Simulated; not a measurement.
**Structure relaxation of Rb3Bi**

These are results of an electronic-structure code, DFT PBE, scalar-relativistic, plane waves, PAW, not measurements.

The start is a database structure of Rb3Bi, space group P6_3/mmc (No. 194).

Input of the last, converged step (default PAW datasets):

```yaml
crystal:
  lattice:
    - [6.4821378065, 0.0, 0.0]
    - [-3.2410689033, 5.6136960113, 0.0]
    - [0.0, 0.0, 11.47857858]
  atoms:
    - { symbol: Rb, position: [0.33333333, 0.66666667, 0.91841525] }
    - { symbol: Rb, position: [0.66666667, 0.33333333, 0.41841525] }
    - { symbol: Rb, position: [0.0, 0.0, 0.25] }
    - { symbol: Rb, position: [0.66666667, 0.33333333, 0.08158475] }
    - { symbol: Rb, position: [0.0, 0.0, 0.75] }
    - { symbol: Rb, position: [0.33333333, 0.66666667, 0.58158475] }
    - { symbol: Bi, position: [0.66666667, 0.33333333, 0.75] }
    - { symbol: Bi, position: [0.33333333, 0.66666667, 0.25] }
basis:
  ecutwfc: 420
kpoints:
  mp_grid: { grid: [6, 6, 4] }
hamiltonian:
  xc: pbe
scf:
  occupations: { method: gaussian, width: 0.1 }
output:
  forces: true
  stress: true
  eigenvalues: true
relax:
  adjacent_minimum: "off"
  f_tol: 0.01
  max_steps: 80
  cell: { stress_tol: 0.05 }
```

Launched as:

```bash
dft run input.yaml --threads 1 --pin off --max-ram 2560MiB --backend cpu --events-out ev --progress --plain --runs-dir out
```

The run took 93 s on 1 thread of AMD EPYC 7B13 (Zen 3) (shared host), peak memory 0.79 GiB.

The program printed at the end:

```
SCF converged after 7 iterations
Free energy (F): -44399.937640 eV
Harris-Foulkes:  -44399.937640 eV  (|F-HF|=2.18e-11)
Internal energy: -44399.935069 eV  (E = F + TS)
E sigma→0 (E₀):  -44399.936354 eV
Entropy (-TS):   -0.002571 eV (-0.321 meV/atom)
Fermi energy:    4.092408 eV
--- Per-component energies (eV) ---
  E_band       = -887.095410
  E_kinetic    = 1758.303591
  E_local      = -7705.314466  (includes V_loc(G=0)·N_el)
  E_nonlocal   = 2156.187006
  E_hartree    = 2402.808310
  E_xc         = -1082.722074
  E_vxc        = -1106.033040  (∫ρ·V_xc dr)
  E_paw        = -37036.081810  (= ΣΔE_a)
  E_vpaw       = -795.854643  (= ΣTr[D̂ρ^β])
  E_aug_tail   = -0.000881  (compensation charges beyond the density's cutoff)
  E_ewald      = -4893.114746
  E_smearing   = -0.002571  (= −TS)
  E_closure    = 0.000000  (closes the sum)
  Σ components = -44399.937640   (vs F -44399.937640, Δ=0.00e0)
--- Forces (eV/Å), atoms counted from 1 ---
  atom   1  Rb     0.00000000     0.00000000    -0.00223841
  atom   2  Rb     0.00000000     0.00000000    -0.00223841
  atom   3  Rb     0.00000000     0.00000000     0.00000000
  atom   4  Rb     0.00000000     0.00000000     0.00223841
  atom   5  Rb     0.00000000     0.00000000     0.00000000
  atom   6  Rb     0.00000000     0.00000000     0.00223841
  atom   7  Bi     0.00000000     0.00000000     0.00000000
  atom   8  Bi     0.00000000     0.00000000     0.00000000
  max |Σ_I F_I| component: 3.24e-17 eV/Å
--- Stress (GPa, compression-positive) ---
        0.013614       0.000000       0.000000
        0.000000       0.013614       0.000000
        0.000000       0.000000      -0.001590
  P = ⅓ Tr σ = 0.0085 GPa (0.085 kbar)
--- Relaxed structure (3 steps of the walk, 3 accepted, 1 SCFs on fresh bases) ---
  F+E_penalty+E_count = -44399.93763983 eV   max|allowed force component| = 2.238e-3 eV/Å   (the final SCF, on the basis selected at the relaxed cell)
  cell:  # Å, volume = 429.2225 Å³
    - [6.538212, 0.000000, 0.000000]
    - [-3.269106, 5.662257, 0.000000]
    - [0.000000, 0.000000, 11.594016]
  atoms:
    - { symbol: Rb, position: [0.333333, 0.666667, 0.919740] }
    - { symbol: Rb, position: [0.666667, 0.333333, 0.419740] }
    - { symbol: Rb, position: [0.000000, 0.000000, 0.250000] }
    - { symbol: Rb, position: [0.666667, 0.333333, 0.080260] }
    - { symbol: Rb, position: [0.000000, 0.000000, 0.750000] }
    - { symbol: Rb, position: [0.333333, 0.666667, 0.580260] }
    - { symbol: Bi, position: [0.666667, 0.333333, 0.750000] }
    - { symbol: Bi, position: [0.333333, 0.666667, 0.250000] }
```

Absolute energies hang on the potentials; compare differences alone.

The result has space group P6_3/mmc (No. 194). Rb on Wyckoff site f (4 atoms of the primitive cell) has 1 Bi at 3.83 Å, 1 Rb at 3.94 Å, 6 Rb at 4.21–4.26 Å and 3 Bi at 4.26 Å; around Rb on Wyckoff site b (2 atoms of the primitive cell) lie 3 Bi at 3.77 Å and 6 Rb at 4.26 Å; Bi has 5 Rb at 3.77–3.83 Å and 6 Rb at 4.26 Å.

Against the elements it lies at -0.34 eV/atom. Energies over the elements count from the elements' standard structures at the same level, with no empirical corrections.

The k mesh leaves about 4 meV/atom of noise in metals. Spin–orbit coupling is left out.

A structure relaxed within its symmetry needn't be a true minimum.